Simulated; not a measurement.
Crystal: BiClO.

```
CELL_PARAMETERS angstrom
3.88551 0.00000 0.00000
0.00000 3.88551 0.00000
0.00000 0.00000 7.34890
ATOMIC_POSITIONS crystal
Bi 0.00000 0.50000 0.67096
Bi 0.50000 0.00000 0.32904
Cl 0.50000 0.00000 0.85280
Cl 0.00000 0.50000 0.14720
O 0.50000 0.50000 0.50000
O 0.00000 0.00000 0.50000
```

Base run:

| Property | Result |
| --- | --- |
| Program | unnamed code |
| Functional | PBEsol |
| Potentials or basis | built-in PAW |
| Cutoff | 420 eV (not typed: the program's choice for these potentials) |
| k mesh | 7 × 7 × 4 |
| Occupations | fermi-dirac, width 0.05 eV |
| Spin | no spin polarisation |

Its results: band gap on the k mesh 2.52 eV, indirect (least direct gap 2.92 eV); pressure -0.2 GPa; largest force 0.097 eV/Å.

Question: The run is repeated on the same cell with these changes: functional from PBEsol to PBE. What comes out?

Answer: Band gap on the k mesh 2.64 eV, indirect (least direct gap 3.02 eV); pressure 4.2 GPa; largest force 0.337 eV/Å.

PBE binds less tightly than PBEsol, so the same cell stands under more pressure.

Caveats: spin-orbit coupling is left out, which as a rule narrows the gap of such compounds by several tenths of an eV; the PAW data sets come from PBE, with cores solved anew for the run's functional, which leaves a small shift of forces and pressure (some runs).

Wall-clock times with 6 atoms in the input: PBE band structure, 11 s; PBEsol band structure, 13 s. They ran on 2 threads of Arm Neoverse V2. Launch command: `dft run input.yaml --threads 2 --pin off --max-ram 5632MiB --backend cpu --events-out ev --progress --plain --runs-dir out`. This isn't a like-for-like benchmark. The hosts were shared, and the program was a development build.
